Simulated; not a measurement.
BiO, 2 atoms in the cell. It takes space group R3m (No. 160, trigonal). The conventional cell has a = 4.000 Å, b = 4.000 Å, c = 9.367 Å, α = 90.00°, β = 90.00°, γ = 120.00°. Bi (site symmetry 3m) is surrounded by 4 O at 2.41 to 2.44 Å. Around O (site symmetry 3m) lie 4 Bi at 2.41 to 2.44 Å. The cell comes from a database or a generator and needn't be the stable form of this composition.

| Item | Value |
| --- | --- |
| Program | unnamed code |
| Task | band structure |
| Functional | PBEsol |
| Potentials or basis | all-electron LAPW, scalar-relativistic |
| Cutoff | 295 eV (chosen from the basis error) |
| Basis error allowed | 0.001 eV/atom |
| k mesh | 8 × 8 × 8 |
| Occupations | fermi-dirac, width 0.05 eV |
| Spin | no spin polarisation |

Potentials or basis: all-electron LAPW, scalar-relativistic.

Run with:

```console
$ dft run input.yaml --threads 1 --pin off --max-ram 3072MiB --backend cpu --events-out ev --progress --plain --runs-dir out
```

Hardware: 1 thread of Arm Neoverse V2 (shared host).

Q: Estimate the wall time of this run.

A: Wall time 45 s on 1 thread of Arm Neoverse V2, on a shared host, peak memory 0.38 GiB. Counts: scf iterations 10, plane waves 513, k points 65, bands 32.
